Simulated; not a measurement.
# LaSb: one input, then a changed one

The cell is the one relaxed in the Materials Project (mp-1065), not relaxed further here; entries there can be hypothetical. The listed cell was then made from it by scaling, straining or moving an atom.

First run: DFT, r2SCAN, all-electron LAPW, scalar-relativistic.

Command: `dft run input.yaml --threads 1 --pin off --max-ram 2048MiB --backend cpu --events-out ev --progress --plain --runs-dir out` The run took 33 s on 1 thread of Arm Neoverse V1, on a shared host.

```yaml
crystal:
  lattice:
    - [0.0, 3.2147772436, 3.2147772436]
    - [3.2147772436, 0.0, 3.2147772436]
    - [3.2147772436, 3.2147772436, 0.0]
  atoms:
    - { symbol: La, position: [0.0, 0.0, 0.0] }
    - { symbol: Sb, position: [0.5, 0.5, 0.5] }
kpoints:
  mp_grid: { grid: [9, 9, 9] }
scf:
  occupations: { method: fermi_dirac, width: 0.05 }
hamiltonian:
  xc: r2scan
  pseudopotentials: { kind: all_electron, lapw: { basis_error: 0.00025 } }
output:
  forces: true
  stress: true
  eigenvalues: true
```

Result: converged; pressure 3.87 GPa; no gap on the k mesh; 9 SCF iterations.

No spin–orbit coupling, which matters for the heavy atoms here.

The input is then changed:

```diff
@@ -10,5 +10,5 @@
   mp_grid: { grid: [9, 9, 9] }
 scf:
-  occupations: { method: fermi_dirac, width: 0.05 }
+  occupations: { method: tetrahedron }
 hamiltonian:
   xc: r2scan
@@ -18,3 +18,5 @@
   stress: true
   eigenvalues: true
+basis:
+  xc_grid: 4
```

(1) Predict the outcome of the changed run.

Answers

(1) It converged; energy at zero smearing +0.7 meV/atom from the first run; pressure 3.95 GPa; no gap on the k mesh; 12 SCF iterations.
